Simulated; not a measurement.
Write the native input for the program that does the following.

```
Task                : single point
Functional          : PBE
Potentials or basis : built-in PAW
Cutoff              : 420 eV (not typed: the program's choice for these potentials)
k mesh              : 8 × 8 × 8
Occupations         : gaussian, width 0.029 eV
Spin                : no spin polarisation
```

The system is GeSe.

```xyz
2
Lattice="0.0000 2.8085 2.8085 2.8085 0.0000 2.8085 2.8085 2.8085 0.0000" Properties=species:S:1:pos:R:3 pbc="T T T"
Se    2.8085    2.8085    2.8085
Ge    0.0000    0.0000    0.0000
```

Measurements of this composition are mostly on another form, of space group No. 62.

These files were run (other wordings do the same):

input.yaml

```yaml
crystal:
  lattice:
    - [0.0, 2.8084536552, 2.8084536552]
    - [2.8084536552, 0.0, 2.8084536552]
    - [2.8084536552, 2.8084536552, 0.0]
  atoms:
    - { symbol: Se, position: [0.5, 0.5, 0.5] }
    - { symbol: Ge, position: [0.0, 0.0, 0.0] }
hamiltonian:
  xc: pbe
  pseudopotentials: { kind: paw }
kpoints:
  mp_grid: { grid: [8, 8, 8] }
scf:
  occupations: { method: gaussian, width: 0.029 }
output:
  forces: true
  stress: true
  eigenvalues: true
```

Potentials or basis: built-in PAW.

Launch:

```sh
$ dft run input.yaml --threads 2 --pin off --max-ram 5632MiB --backend cpu --events-out ev --progress --plain --runs-dir out
```

It gave:

* Pressure: 1.4 GPa
* Band gap on the k mesh: 0.14 eV, direct

It took 0.63 s on 2 threads of Intel(R) Xeon(R) Platinum 8488C (Sapphire Rapids), with other jobs on the host, peak memory 0.39 GiB.
